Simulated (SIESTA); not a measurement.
The system is CuO (Tenorite).

```xyz
4
Lattice="2.3418 -1.7113 0.0000 2.3418 1.7113 0.0000 -0.8500 0.0000 5.0579" Properties=species:S:1:pos:R:3 pbc="T T T"
Cu    0.7459   -0.8557    2.5289
Cu    1.1709    0.8557    0.0000
O     1.7043    0.2793    3.7934
O     2.1293   -0.2793    1.2645
```

Base run:

| Item | Value |
| --- | --- |
| Program | SIESTA 5.4.2 |
| Functional | PBE |
| Potentials or basis | PseudoDojo 0.4 standard (PBE files) |
| Basis | SZ (energy shift 0.01 Ry) |
| Grid cutoff | 800 Ry |
| Energy shift | 0.01 Ry |
| k mesh | 10 × 10 × 5 |
| Occupations | fermi-dirac, width 0.05 eV |
| Spin | no spin polarisation |

Its results: band gap on the k mesh none (metal or under the smearing width); pressure 0.5 GPa; largest force 0.163 eV/Å.

The run is repeated on the same cell with these changes: basis from SZ (energy shift 0.01 Ry) to TZDP (energy shift 0.01 Ry). What comes out?

Band gap on the k mesh none (metal or under the smearing width); pressure 4.7 GPa; largest force 0.129 eV/Å.

Caveats: the basis of atomic orbitals isn't converged, which shifts pressures, moduli and gaps; the run has no spin polarisation; semilocal functionals often make such compounds metallic where correlation or magnetic order opens a gap, which also shifts bond lengths; the basis has no polarisation orbitals (some runs); short orbitals over semicore shells can move pressures by several GPa (some runs); semicore shells carry a single zeta, which can move pressures by several GPa and volumes by a few percent (some runs).

Not every run made on this cell is shown here.

Timing: of two timed runs behind this (PBE band structure; inputs of 4 atoms), the shorter needed 7.2 s of wall time and the longer 66 s, on one thread of Arm Neoverse V2 or Intel Xeon Platinum 8488C (Sapphire Rapids). Launch command of the longer: `siesta CuO.fdf > CuO.out 2>&1`. The hosts were shared with other jobs, which can slow a run.
